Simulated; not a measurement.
**ZnPt$_{3}$**

```xyz
4
Lattice="3.8930 0.0000 0.0000 0.0000 3.8930 0.0000 0.0000 0.0000 3.8930" Properties=species:S:1:pos:R:3 pbc="T T T"
Zn    0.0000    0.0000    0.0000
Pt    0.0000    1.9465    1.9465
Pt    1.9465    0.0000    1.9465
Pt    1.9465    1.9465    0.0000
```

Atoms are numbered in the order listed.

The cell comes from COD entry 1522607, which wasn't checked; take it as a given geometry.

Spin–orbit coupling is left out, though it moves levels of the heavy atoms by tenths of an eV or more.

All numbers are computed: DFT, PBEsol, all-electron LAPW, scalar-relativistic; DFT, PBEsol, PAW with the program's default frozen-core files, scalar-relativistic.

For LAPW: a Γ-centred 9×9×9 k mesh, Fermi–Dirac smearing of 0.03 eV, basis error target 1 meV/atom, no spin polarisation. PAW takes a cutoff of 420 eV at this cell (files made with PBE, cores remade for this functional). The runs share mesh, smearing and spin set-up. Values come from LAPW unless marked.

```yaml
Bader_charges_from_the_PAW_run: Zn1 +0.75, Pt2 -0.25 e
Löwdin_charges_with_0.77_e_of_the_cell_spilling_out_of_the_atomic_basis_so_their_sizes_and_signs_hang_on_that_basis: Zn1 1.00, Pt2 -0.08 e
Pressure_at_this_cell: -3.42 GPa
Volume_per_atom: 14.75 Å³
```

(1) Give the computed value. Band gap.

(2) Density of states at the Fermi level (0.2 eV bin): what does the calculation give?

## Answers

(1) none: bands cross the Fermi level, a metal.

(2) 4.21 states/eV per cell.

Time and hardware: of two timed runs behind this (inputs of 4 atoms), the shorter needed 28 s of wall time and the longer 2.7 min, on one thread of Arm Neoverse V2. Launch command: `dft run input.yaml --threads 1 --pin off --max-ram 4096MiB --backend cpu --events-out ev --progress --plain --runs-dir out`. The hosts were shared with other jobs. The program was a development build.
